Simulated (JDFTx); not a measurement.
SnS2 (Berndtite-2T):

```
Sn S
1.0
     3.63900    0.00000    0.00000
    -1.81950    3.15147    0.00000
     0.00000    0.00000    5.86800
Sn S
1 2
Direct
  0.00000 0.00000 0.00000
  0.66667 0.33333 0.75000
  0.33333 0.66667 0.25000
```

Base run:

```yaml
Program: JDFTx 1.7.0 (patched build)
Functional: PBEsol
Potentials_or_basis: PseudoDojo-SR-PBEsol-0.4.1-standard with smoothed tails
Cutoff: 980 eV
Density_cutoff: 7837 eV
k_mesh: 8 × 8 × 5
Occupations: fermi-dirac, width 0.05 eV
Spin: no spin polarisation
```

Its results: band gap on the k mesh 1.35 eV, indirect (least direct gap 1.85 eV); pressure 1.5 GPa; largest force 0.140 eV/Å.

Q: The run is repeated on the same cell with these changes: functional from PBEsol to LDA; potentials or basis from PseudoDojo-SR-PBEsol-0.4.1-standard with smoothed tails to PseudoDojo-SR-LDA-0.4.1-standard with smoothed tails. What comes out?

A: Band gap on the k mesh 1.26 eV, indirect (least direct gap 1.71 eV); pressure -0.6 GPa; largest force 0.021 eV/Å.

Caveats: spin-orbit coupling is left out, which moves the levels of the heavy elements; an odd mesh through Γ misses points on the zone boundary, where band edges often lie; this functional lacks dispersion, which binds the layers, so the pressure and a relaxed spacing across them are unreliable (some runs); the empty levels aren't tightly converged (some runs).

Wall times with 3 atoms in the input: LDA single point, 3 min; PBEsol single point, 3.2 min. They ran on one thread of Arm Neoverse V2. Launch command: `jdftx -c 1 -i SnS2.in -o SnS2.out`. This isn't a like-for-like benchmark. The hosts were shared, so the times are rough.
